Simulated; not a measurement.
# TiAl2: how settings move the results

The task here is to estimate one member of a computed series from the others.

Computed with an electronic-structure code (DFT PBEsol, scalar-relativistic, plane waves, PAW for the base; runs at other levels say so in their headings and inputs, unless a step's input says otherwise).

1 further run of the same task is left out (set aside as unsound or not needed). Runs told in other sessions of the task aren't counted.

## Starting point

The structure is orthorhombic, space group Cmmm (No. 65). Conventional cell: a = 3.959 Å, b = 12.094 Å, c = 4.032 Å, α = 90.00°, β = 90.00°, γ = 90.00°. Ti (site symmetry m2m) is surrounded by 10 Al at 2.68 to 2.92 Å. Al (site symmetry mmm) has 4 Ti at 2.68 Å and 8 Al at 2.83 to 2.93 Å in its first shell of neighbours. Al (site symmetry m2m) is surrounded by 6 Al at 2.67 to 2.93 Å and 6 Ti at 2.84 to 2.92 Å. Around Al (site symmetry mmm) lie 4 Ti at 2.70 Å and 8 Al at 2.83 to 2.91 Å.

Coordinates:

```
Ti Al
1.0
     1.97955   -6.04720    0.00000
     1.97955    6.04720    0.00000
     0.00000    0.00000    4.03150
Ti Al
2 4
Direct
  0.64900 0.35100 0.00000
  0.35100 0.64900 0.00000
  0.00000 0.00000 0.00000
  0.82400 0.17600 0.50000
  0.17600 0.82400 0.50000
  0.50000 0.50000 0.50000
```

Source of the structure: the Crystallography Open Database. It is taken as it stands there.

## The base run, which the others are set against

Contents of input.yaml:

```yaml
crystal:
  lattice:
    - [1.97955, -6.0472, 0.0]
    - [1.97955, 6.0472, 0.0]
    - [0.0, 0.0, 4.0315]
  atoms:
    - { symbol: Ti, position: [0.649, 0.351, 0.0] }
    - { symbol: Ti, position: [0.351, 0.649, 0.0] }
    - { symbol: Al, position: [0.0, 0.0, 0.0] }
    - { symbol: Al, position: [0.824, 0.176, 0.5] }
    - { symbol: Al, position: [0.176, 0.824, 0.5] }
    - { symbol: Al, position: [0.5, 0.5, 0.5] }
basis:
  ecutwfc: 420
kpoints:
  mp_grid: { grid: [10, 10, 10] }
hamiltonian:
  xc: pbesol
scf:
  occupations: { method: gaussian, width: 0.1 }
output:
  forces: true
  stress: true
  eigenvalues: true
  populations: true
```

It was run beforehand and gave: -1174.7459 eV/atom at zero smearing, pressure -2.81 GPa, largest force 0.859 eV/Å, no gap on the mesh, in 6 SCF cycles and 71 s.

Set-up of the first run:

Contents of input.yaml:

```yaml
crystal:
  lattice:
    - [1.97955, -6.0472, 0.0]
    - [1.97955, 6.0472, 0.0]
    - [0.0, 0.0, 4.0315]
  atoms:
    - { symbol: Ti, position: [0.649, 0.351, 0.0] }
    - { symbol: Ti, position: [0.351, 0.649, 0.0] }
    - { symbol: Al, position: [0.0, 0.0, 0.0] }
    - { symbol: Al, position: [0.824, 0.176, 0.5] }
    - { symbol: Al, position: [0.176, 0.824, 0.5] }
    - { symbol: Al, position: [0.5, 0.5, 0.5] }
basis:
  ecutwfc: 420
kpoints:
  mp_grid: { grid: [10, 10, 10] }
hamiltonian:
  xc: lda
scf:
  occupations: { method: gaussian, width: 0.1 }
output:
  forces: true
  stress: true
  eigenvalues: true
relax:
  adjacent_minimum: "off"
  f_tol: 0.01
  max_steps: 60
  cell: { stress_tol: 0.05 }
```

The run is started by

```bash
$ dft run input.yaml --threads 1 --pin off --max-ram 2560MiB --backend cpu --events-out ev --progress --plain --runs-dir out
```

Among the steps run: Relaxation, functional: LDA; Relaxing with functional PBEsol; Relaxing with functional PBE; Relaxation, functional: r2SCAN.

One of the session's tables, all rows but one given; the rest of the session is left out.

It belongs to the step «The sweep of the functional of a full relaxation side by side». 

| functional | a (Å) | b (Å) | c (Å) | volume (Å³/atom) |
| --- | --- | --- | --- | --- |
| LDA | 3.864 | 11.947 | 3.932 | 15.13 |
| PBEsol | ? | ? | ? | ? |
| PBE | 3.932 | 12.151 | 4.008 | 15.96 |
| r2SCAN | 3.913 | 12.069 | 3.993 | 15.71 |

Q: Estimate the row for PBEsol from the others.

As computed: a (Å): 3.901; b (Å): 12.054; c (Å): 3.973; volume (Å³/atom): 15.56. In the column «a (Å)» it lies between LDA (3.864) and r2SCAN (3.913).

Limits of these values: The reported cell holds thermal expansion and zero-point motion, which these runs lack, so a slightly small volume is expected.

Wall time of the runs with 6 atoms in the input, where recorded: PBEsol single point, 14 s; LDA cell relaxation, 6.7 min; PBE cell relaxation, 6.9 min; PBEsol cell relaxation, 7.8 min; r2SCAN cell relaxation, 13 min. They ran on one thread of Intel Xeon 6975P-C (Granite Rapids) or Intel Xeon at 2.5 GHz (Skylake/Cascade Lake). Each time covers all that its run computed. The hosts were shared with other jobs. The program was a development build.
